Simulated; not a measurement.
Crystal: CaAs2Pd2.

```xyz
5
Lattice="-2.1549 2.1549 5.1134 2.1549 -2.1549 5.1134 2.1549 2.1549 -5.1134" Properties=species:S:1:pos:R:3 pbc="T T T"
Pd    2.1549    0.0000    2.5567
Pd    0.0000    2.1549    2.5567
As    0.0000    0.0000    6.3432
As    0.0000    0.0000    3.8836
Ca    0.0000    0.0000    0.0000
```

The cell is a database's computed one.

| Quantity | Value |
| --- | --- |
| Program | unnamed code |
| Task | relaxation of cell and atoms |
| Functional | r2SCAN |
| Dispersion | D3(BJ)-ATM |
| Potentials or basis | built-in PAW |
| Cutoff | 500 eV (not typed: the program's choice for these potentials) |
| k mesh | 9 × 9 × 9 |
| Occupations | fermi-dirac, width 0.05 eV |
| Spin | no spin polarisation |

At the start: volume 19.00 Å³/atom.

Task: How do energy, volume and symmetry change on relaxing?

Result: It ends after 5 steps and the volume is 18.65 Å³/atom (-1.8 %); space group I4/mmm (No. 139, to 0.05 Å).

The path:
| step | energy change (eV) | largest force (eV/Å) | volume (Å³) |
| --- | --- | --- | --- |
| 1 | 0.0000 | 0.0619 | 94.98 |
| 2 | -0.0108 | 0.0910 | 93.00 |
| 3 | -0.0113 | 0.0282 | 93.26 |
| 4 | -0.0114 | 0.0003 | 93.26 |
| 5 | -0.0102 | 0.0004 | 93.26 |

Final structure:
```
Pd As Ca
1.0
    -2.13659    2.13659    5.10742
     2.13659   -2.13659    5.10742
     2.13659    2.13659   -5.10742
Pd As Ca
2 2 1
Direct
  0.25000 0.75000 0.50000
  0.75000 0.25000 0.50000
  0.61893 0.61893 0.00000
  0.38107 0.38107 0.00000
  0.00000 0.00000 0.00000
```

Caveat: the plane-wave basis is chosen anew once the cell has moved, so the energies of steps on either side of that aren't comparable; pairwise dispersion overbinds metals, which lowers pressure and volume; the PAW data sets come from PBE, with cores solved anew for the run's functional, which leaves a small shift of forces and pressure.

Timing: the run behind this (5 atoms in its input) needed 1.7 min (wall time) on 2 threads of Arm Neoverse V2, with a peak memory of 1 GiB. Command: `dft run input.yaml --threads 2 --pin off --max-ram 5632MiB --backend cpu --events-out ev --progress --plain --runs-dir out`. The host was shared with other jobs. The program was a development build.
